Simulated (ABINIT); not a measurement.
# HgS (Fm-3m) in ABINIT: settings compared

The runs below take HgS through equation of state, band structure, with RPBE, RPBE+D4, revPBE, PBE, AM05.

Everything below comes from runs of ABINIT 10.8.3 (patched build). Logs are shortened: lines on timing, memory, paths and dates and some standing lists are left out, and cuts for length are marked. The log counts tension as positive stress, the text compression.

## Step 1: The crystal as given

Symmetry: Fm-3m, No. 225, cubic system. The conventional cell has a = 5.582 Å, b = 5.582 Å, c = 5.582 Å, α = 90.00°, β = 90.00°, γ = 90.00°. Hg (site symmetry m-3m) is surrounded by 6 S at 2.79 Å. Around S (site symmetry m-3m) lie 6 Hg at 2.79 Å.

Measurements of this composition are mostly on another form, of space group No. 152.

## Step 2: Equation of state, RPBE

run.abi reads:

```
# Datasets: one volume each
ndtset 7
getwfk -1
scalecart1 3*0.9795861087
scalecart2 3*0.9864848297
scalecart3 3*0.9932883884
scalecart4 3*1.0000000000
scalecart5 3*1.0066227096
scalecart6 3*1.0131594038
scalecart7 3*1.0196128224

# Pseudopotentials
pp_dirpath "./"
pseudos "Hg.GGA_PBE-JTH.xml, S.GGA_PBE-JTH.xml"

# Structure
acell 3.9467377124 3.9467377124 3.9467377124 Angstrom
rprim
     0.0000000000     0.7071067812     0.7071067812
     0.7071067812     0.0000000000     0.7071067812
     0.7071067812     0.7071067812     0.0000000000
ntypat 2
znucl 80 16
natom 2
typat 1 2
xred
     0.0000000000     0.0000000000     0.0000000000
     0.5000000000     0.5000000000     0.5000000000

# Plane-wave basis
ecut 20.0
pawecutdg 40.0

# k points
kptopt 1
ngkpt 8 8 8
nshiftk 1
shiftk 0.0 0.0 0.0

# Exchange and correlation
ixc 15

# Bands and occupations
nband 13
occopt 3
tsmear 0.05 eV

# SCF cycle
nstep 100
tolvrs 1.0e-9

# Output
iomode 3
prtwf 1
prtden 0
prteig 0
prtebands 0
```

Potentials or basis: JTH PAW PBE v2.0.

Launch:

```sh
abinit run.abi > log 2>&1
```

run.abo:

```text
.Version 10.8.3 of ABINIT
 DATASET    1 : space group Fm -3 m (#225); Bravais cF (face-center cubic)
================================================================================
 Values of the parameters that define the memory need for DATASET  1.
     intxc =       0    ionmov =       0      iscf =      17    lmnmax =      18
     lnmax =       6     mgfft =      30  mpssoang =       3    mqgrid =    3001
     natom =       2  nloc_mem =       2    nspden =       1   nspinor =       1
    nsppol =       1      nsym =      48    n1xccc =       1    ntypat =       2
    occopt =       3   xclevel =       2
       mpw =        1203          nfft =       27000          nkpt =          29
 PAW method is used; the additional fine FFT grid is defined by:
   mgfftf=        45    nfftf =     91125
================================================================================
================================================================================
[... 71 lines left out ...]
 DATASET    7 : space group Fm -3 m (#225); Bravais cF (face-center cubic)
================================================================================
 Values of the parameters that define the memory need for DATASET  7.
     intxc =       0    ionmov =       0      iscf =      17    lmnmax =      18
     lnmax =       6     mgfft =      32  mpssoang =       3    mqgrid =    3001
     natom =       2  nloc_mem =       2    nspden =       1   nspinor =       1
    nsppol =       1      nsym =      48    n1xccc =       1    ntypat =       2
    occopt =       3   xclevel =       2
       mpw =        1349          nfft =       32768          nkpt =          29
 PAW method is used; the additional fine FFT grid is defined by:
   mgfftf=        45    nfftf =     91125
================================================================================
================================================================================

--------------------------------------------------------------------------------
------------- Echo of variables that govern the present computation ------------
--------------------------------------------------------------------------------
 -outvars: echo values of preprocessed input variables --------
            acell      7.4582533672E+00  7.4582533672E+00  7.4582533672E+00 Bohr
              amu      2.00590000E+02  3.20660000E+01
             ecut      2.00000000E+01 Hartree
           getwfk          -1
              ixc          15
           jdtset        1    2    3    4    5    6    7
         kptrlatt        8    0    0      0    8    0      0    0    8
          kptrlen1     5.84480112E+01
          kptrlen2     5.88596304E+01
          kptrlen3     5.92655717E+01
          kptrlen4     5.96660269E+01
          kptrlen5     6.00611777E+01
          kptrlen6     6.04511963E+01
          kptrlen7     6.08362461E+01
            natom           2
            nband          13
           ndtset           7
            ngfft1         30      30      30
            ngfft2         30      30      30
            ngfft3         30      30      30
            ngfft4         30      30      30
            ngfft5         32      32      32
[... 74 lines left out ...]

 chkinp: Checking input parameters for consistency, jdtset=   2.
[... 40 lines left out ...]
 getcut: wavevector=  0.0000  0.0000  0.0000  ngfft=  45  45  45
         ecut(hartree)=     40.000   => boxcut(ratio)=   2.11533

--- Pseudopotential description ------------------------------------------------
- pspini: atom type   1  psp file is ./Hg.GGA_PBE-JTH.xml
 Pseudopotential format is: paw10
 basis_size (lnmax)=  6 (lmn_size= 18), orbitals=   0   0   1   1   2   2
 Spheres core radius: rc_sph= 2.40020299
 Shapefunction is SIN type: shapef(r)=[sin(pi*r/rshp)/(pi*r/rshp)]**2
 Radius for shape functions =  2.25617906
 Compensation charge density is not taken into account in XC energy/potential

- pspini: atom type   2  psp file is ./S.GGA_PBE-JTH.xml
 Pseudopotential format is: paw10
 basis_size (lnmax)=  4 (lmn_size=  8), orbitals=   0   0   1   1
 Spheres core radius: rc_sph= 1.90380259
 Shapefunction is SIN type: shapef(r)=[sin(pi*r/rshp)/(pi*r/rshp)]**2
 Radius for shape functions =  1.40128485
 Compensation charge density is not taken into account in XC energy/potential

   8.28133943E+02                                ecore*ucvol(ha*bohr**3)
--------------------------------------------------------------------------------

[... 1272 lines left out ...]
-Cartesian components of stress tensor (GPa)         [Pressure= -1.4547E+00 GPa]
- sigma(1 1)=  1.45468507E+00  sigma(3 2)=  0.00000000E+00
- sigma(2 2)=  1.45468507E+00  sigma(3 1)=  0.00000000E+00
- sigma(3 3)=  1.45468507E+00  sigma(2 1)=  0.00000000E+00

== END DATASET(S) ==============================================================
================================================================================

 -outvars: echo values of variables after computation  --------
            acell      7.4582533672E+00  7.4582533672E+00  7.4582533672E+00 Bohr
           etotal1    -5.2464596089E+01
           etotal2    -5.2465785084E+01
           etotal3    -5.2466628935E+01
           etotal4    -5.2467175175E+01
           etotal5    -5.2467454890E+01
           etotal6    -5.2467496034E+01
           etotal7    -5.2467326756E+01
            fcart1    -0.0000000000E+00 -0.0000000000E+00 -0.0000000000E+00
                      -0.0000000000E+00 -0.0000000000E+00 -0.0000000000E+00
            fcart2    -0.0000000000E+00 -0.0000000000E+00 -0.0000000000E+00
                      -0.0000000000E+00 -0.0000000000E+00 -0.0000000000E+00
            fcart3    -0.0000000000E+00 -0.0000000000E+00 -0.0000000000E+00
                      -0.0000000000E+00 -0.0000000000E+00 -0.0000000000E+00
            fcart4    -0.0000000000E+00 -0.0000000000E+00 -0.0000000000E+00
                      -0.0000000000E+00 -0.0000000000E+00 -0.0000000000E+00
            fcart5    -0.0000000000E+00 -0.0000000000E+00 -0.0000000000E+00
                      -0.0000000000E+00 -0.0000000000E+00 -0.0000000000E+00
[... 38 lines left out ...]
                       0.0000000000E+00  0.0000000000E+00  0.0000000000E+00
           xangst1     0.0000000000E+00  0.0000000000E+00  0.0000000000E+00
                       2.7337946267E+00  2.7337946267E+00  2.7337946267E+00
           xangst2     0.0000000000E+00  0.0000000000E+00  0.0000000000E+00
                       2.7530473358E+00  2.7530473358E+00  2.7530473358E+00
           xangst3     0.0000000000E+00  0.0000000000E+00  0.0000000000E+00
                       2.7720344693E+00  2.7720344693E+00  2.7720344693E+00
           xangst4     0.0000000000E+00  0.0000000000E+00  0.0000000000E+00
                       2.7907650001E+00  2.7907650001E+00  2.7907650001E+00
           xangst5     0.0000000000E+00  0.0000000000E+00  0.0000000000E+00
                       2.8092474262E+00  2.8092474262E+00  2.8092474262E+00
           xangst6     0.0000000000E+00  0.0000000000E+00  0.0000000000E+00
                       2.8274898036E+00  2.8274898036E+00  2.8274898036E+00
           xangst7     0.0000000000E+00  0.0000000000E+00  0.0000000000E+00
                       2.8454997784E+00  2.8454997784E+00  2.8454997784E+00
             xred      0.0000000000E+00  0.0000000000E+00  0.0000000000E+00
                       5.0000000000E-01  5.0000000000E-01  5.0000000000E-01
 Calculation completed.
```

It took 3.5 min on 1 thread of Arm Neoverse N1, shared host; peak memory 0.15 GiB.

What came out:

| Quantity | Value |
| --- | --- |
| Equilibrium volume | 22.47 Å³/atom |
| Bulk modulus | 57 GPa |
| Pressure derivative of the bulk modulus | 5.2 |

Energy against volume, from the lowest point:
```
volume (Å³/atom)  energy (meV/atom)
          20.431              39.46
          20.866              23.28
          21.301              11.80
          21.736               4.37
          22.170               0.56
          22.605               0.00
          23.040               2.30
```

Caveat: pressures at fixed basis lie under the slope of the energies; the PAW data sets were made with another functional, which shifts forces and pressure a little.

[end of part 1 of 2]
